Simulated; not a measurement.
Starting structure of a cell relaxation (symmetry kept):

```
Ge Se
1.0
    -3.03372    3.03372    4.82568
     3.03372   -3.03372    4.82568
     3.03372    3.03372   -4.82568
Ge Se
2 4
Direct
  0.50000 0.50000 0.00000
  0.25000 0.75000 0.50000
  0.37503 0.85872 0.98372
  0.14128 0.12500 0.51631
  0.87500 0.39130 0.01628
  0.60870 0.62497 0.48369
```

The calculation used an electronic-structure code, DFT LDA, scalar-relativistic, plane waves, PAW.

Cutoff 420 eV; k points 6×6×6 on the computed 6-atom cell (Γ-centred); Gaussian smearing, width 0.02 eV; no spin polarisation.

**Question.** What does it relax to?

**Answer.** The volume falls by 4.48 Å³/atom to 25.13 Å³/atom, and the energy falls by 38.8 meV/atom. Final structure:
```xyz
6
Lattice="-2.7656 2.7656 4.9283 2.7656 -2.7656 4.9283 2.7656 2.7656 -4.9283" Properties=species:S:1:pos:R:3 pbc="T T T"
Ge    0.0000    0.0000    4.9283
Ge    2.7656    0.0000    2.4641
Se    1.4645   -1.3824    6.1608
Se    1.3833    1.3011   -1.2326
Se    1.3011    4.1480    1.2326
Se    1.3824    1.4645    3.6957
```

This form isn't the usual stable structure of the compound.

The LDA cell relaxation behind this (6 atoms in its input) took 3.2 min (wall time) on one thread (processor not recorded). The program was a development build.
